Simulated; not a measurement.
ZrRu, DFT, PBEsol, all-electron LAPW, scalar-relativistic, run on 1 thread of Intel(R) Xeon(R) Platinum 8488C (Sapphire Rapids) on a shared host.

The geometry is COD entry 1539013, unchecked; take it as a test cell. The listed cell was then made from it by scaling, straining or moving an atom.

Command: `dft run input.yaml --threads 1 --pin off --max-ram 3072MiB --backend cpu --events-out ev --progress --plain --runs-dir out`

```yaml
crystal:
  lattice:
    - [3.1836548533, 0.0, 0.0]
    - [0.0, 3.1836548533, 0.0]
    - [0.0, 0.0, 3.1836548533]
  atoms:
    - { symbol: Zr, position: [0.5, 0.5, 0.5] }
    - { symbol: Ru, position: [0.0, 0.0, 0.0] }
kpoints:
  mp_grid: { grid: [13, 13, 13] }
  band_path:
    path:
      - [0.0, 0.0, 0.0]
      - [0.0, 0.5, 0.0]
      - [0.5, 0.5, 0.0]
      - [0.0, 0.0, 0.0]
      - [0.5, 0.5, 0.5]
      - [0.0, 0.5, 0.0]
      - [0.5, 0.5, 0.5]
      - [0.5, 0.5, 0.0]
    npoints: 5
scf:
  occupations: { method: fermi_dirac, width: 0.08 }
hamiltonian:
  xc: pbesol
  pseudopotentials: { kind: all_electron, lapw: { basis_error: 0.00025 } }
output:
  forces: true
  stress: true
  eigenvalues: true
```

(1) How large is the problem that the program sets up?

(2) About how long does it take, and how much memory does it use?

Answers

(1) 84 irreducible k-points, 341 plane waves at Γ, 34 bands.

(2) 47 s of wall time for 12 SCF iterations, with a peak of 0.54 GiB. Times on shared machines scatter by tens of per cent.
